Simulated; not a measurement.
Here is a calculation.

The input input.yaml:

```yaml
crystal:
  lattice:
    - [3.7204640793, 0.0, 0.0]
    - [-1.8602320396, 3.2220164065, 0.0]
    - [0.0, 0.0, 7.1482664684]
  atoms:
    - { symbol: Te, position: [0.3333333333, 0.6666666667, 0.25436777] }
    - { symbol: Te, position: [0.6666666667, 0.3333333333, 0.74563223] }
    - { symbol: Nb, position: [0.0, 0.0, 0.0] }
hamiltonian:
  xc: pbesol
  pseudopotentials: { kind: paw }
kpoints:
  mp_grid: { grid: [8, 8, 4] }
  band_path:
    path:
      - [[0.0, 0.0, 0.0], [0.5, 0.0, 0.0], [0.3333333333, 0.3333333333, 0.0], [0.0, 0.0, 0.0], [0.0, 0.0, 0.5], [0.5, 0.0, 0.5], [0.3333333333, 0.3333333333, 0.5], [0.0, 0.0, 0.5]]
      - [[0.5, 0.0, 0.5], [0.5, 0.0, 0.0]]
      - [[0.3333333333, 0.3333333333, 0.0], [0.3333333333, 0.3333333333, 0.5]]
    npoints: 14
scf:
  occupations: { method: fermi_dirac, width: 0.05 }
  n_extra_bands: 7
output:
  forces: true
  stress: true
  eigenvalues: true
  fatbands: true
```

Potentials or basis: built-in PAW.

Command:

```bash
$ dft run input.yaml --threads 2 --pin off --max-ram 5632MiB --backend cpu --events-out ev --progress --plain --runs-dir out
```

Question: Estimate the pressure.

Answer: -3.5 GPa.

Question: Predict the band gap on the k mesh.

Answer: None (metal or under the smearing width).

Stress tensor (GPa, compression positive):
```
-3.99  0.00  0.00
 0.00 -3.99  0.00
 0.00  0.00 -2.54
```

Caveat: spin-orbit coupling is left out, which moves the levels of the heavy elements; this functional lacks dispersion, which binds the layers, so the pressure and a relaxed spacing across them are unreliable; the PAW data sets come from PBE, with cores solved anew for the run's functional, which leaves a small shift of forces and pressure.

Run time: the PBEsol band structure behind this (3 atoms in its input) took 14 s (wall time) on 2 threads of Intel Xeon at 2.5 GHz (Skylake/Cascade Lake), with a peak memory of 0.45 GiB. The host was shared with other jobs. The program was a development build.
